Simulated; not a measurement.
# PbO (Litharge): the effect of functional

The system is PbO (Litharge).

```xyz
4
Lattice="3.9632 0.0000 0.0000 0.0000 3.9632 0.0000 0.0000 0.0000 4.9764" Properties=species:S:1:pos:R:3 pbc="T T T"
Pb    1.9816    0.0000    3.7820
Pb    0.0000    1.9816    1.1943
O     1.9816    1.9816    0.0000
O     0.0000    0.0000    0.0000
```

The cell isn't the ideal one: volume scaled by 0.98.

Alike in all runs:

```yaml
Program: an electronic-structure code
Task: single point
Potentials_or_basis: all-electron LAPW, scalar-relativistic
Cutoff: 298 eV (chosen from the basis error)
Basis_error_allowed: 0.002 eV/atom
k_mesh: 7 × 7 × 6
Occupations: fermi-dirac, width 0.05 eV
Spin: no spin polarisation
```

One run gave: gap on the mesh 1.33 eV; pressure 0.8 GPa; largest force 0.06 eV/Å. Which functional did it use?
A. r2SCAN
B. PBEsol
C. LDA

B.

```tsv
functional	gap on the mesh (eV)	pressure (GPa)	largest force (eV/Å)
LDA	1.36	-2.0	0.34
PBEsol	1.33	0.8	0.06
r2SCAN	1.68	1.5	0.13
```

Caveats: spin-orbit coupling is left out, which as a rule narrows the gap of such compounds by several tenths of an eV; an odd mesh through Γ misses points on the zone boundary, where band edges often lie.

Wall-clock times with 4 atoms in the input: PBEsol single point, 53 s; LDA single point, 54 s; r2SCAN single point, 76 s. They ran on 2 threads of AMD EPYC 7R43 (Zen 3). Each time covers all that its run computed. The hosts were shared, so the times are rough. The program was a development build.
